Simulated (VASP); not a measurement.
Runs of VASP 6.6.1 on CsAu. It takes space group Pm-3m (No. 221, cubic). Conventional cell: a = 4.258 Å, b = 4.258 Å, c = 4.258 Å, α = 90.00°, β = 90.00°, γ = 90.00°. Around Au (site symmetry m-3m) lie 8 Cs at 3.69 Å. Cs (site symmetry m-3m) is surrounded by 8 Au at 3.69 Å. 

```csv
task,level,spin,screening parameter,exchange at q = 0,share of exact exchange,mesh quality,gap on the mesh (eV),pressure (GPa)
band structure,HSE06,off,0.2 1/A,-,-,not flagged,1.15,1.1
band structure,HSE03,off,-,-,-,not flagged,1.01,1.1
band structure,PBE0,off,-,truncated,-,not flagged,1.74,(a)
band structure,r2SCAN-EpsX,off,-,truncated,0.1709,not flagged,1.80,(b)
single point,HSE06,"SOC, no magnetisation",0.2 1/A,-,-,coarse,-,1.1
```

Alike in all rows: potentials or basis VASP PAW PBE potentials, release 64 (Au, Cs_sv); cell as given; k mesh 4 × 4 × 4; cutoff (eV) 520; smearing gaussian 0.02 eV.

Q: Estimate the missing entries.

A: (a) 1.0; (b) 0.4.

Caveats: some runs use coarse meshes; the PAW data sets were made with another functional, which shifts forces and pressure a little; spin-orbit coupling is left out, which moves the levels of the heavy elements (some runs).

A k mesh can miss the band edges, and rows without SOC leave out spin-orbit coupling on Au, Cs.

Wall times with 2 atoms in the input: HSE06 single point with spin-orbit coupling, 3.3 min; r2SCAN-EpsX band structure, 4.4 min; PBE0 band structure, 4.8 min; HSE06 band structure, 5.1 min; HSE03 band structure, 5.2 min. They ran on 4 MPI ranks of Intel Xeon 6975P-C (Granite Rapids). This isn't a like-for-like benchmark. The hosts were shared with other jobs, which can slow a run.
